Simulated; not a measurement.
## MnRh: the effect of functional

MnRh:

```
CELL_PARAMETERS angstrom
2.79733 0.00000 0.00000
0.00000 2.79733 0.00000
0.00000 0.00000 3.58358
ATOMIC_POSITIONS crystal
Rh 0.50000 0.50000 0.50000
Mn 0.00000 0.00000 0.00000
```

The cell isn't the ideal one: volume scaled by 1.02.

Alike in all runs:

| Quantity | Value |
| --- | --- |
| Program | unnamed code |
| Task | single point |
| Potentials or basis | built-in PAW |
| k mesh | 10 × 10 × 8 |
| Occupations | fermi-dirac, width 0.05 eV |
| Spin | collinear spin, ferromagnetic start |
| Starting moments | [0.6, 4.0] μB |

Task: One run gave: pressure 0.5 GPa; moment 4.03 μB. Which functional did it use?
A. PBEsol
B. LDA
C. r2SCAN

Result: C.

```csv
functional,cutoff,pressure (GPa),moment (μB)
LDA,420 eV (not typed: the program's choice for these potentials),-19.0,3.24
PBEsol,420 eV (not typed: the program's choice for these potentials),-11.4,3.39
r2SCAN,500 eV (not typed: the program's choice for these potentials),0.5,4.03
```

Caveats: the PAW data sets come from PBE, with cores solved anew for the run's functional, which leaves a small shift of forces and pressure; the magnetic or orbital state may not be the lowest (some runs).

Runs at the PBE level aren't shown here.

Wall time of the runs with 2 atoms in the input: PBEsol single point, 11 s; LDA single point, 12 s; r2SCAN single point, 26 s. They ran on one thread of Intel Xeon at 2.3 GHz. Each time covers all that its run computed. The hosts were shared, and the program was a development build.
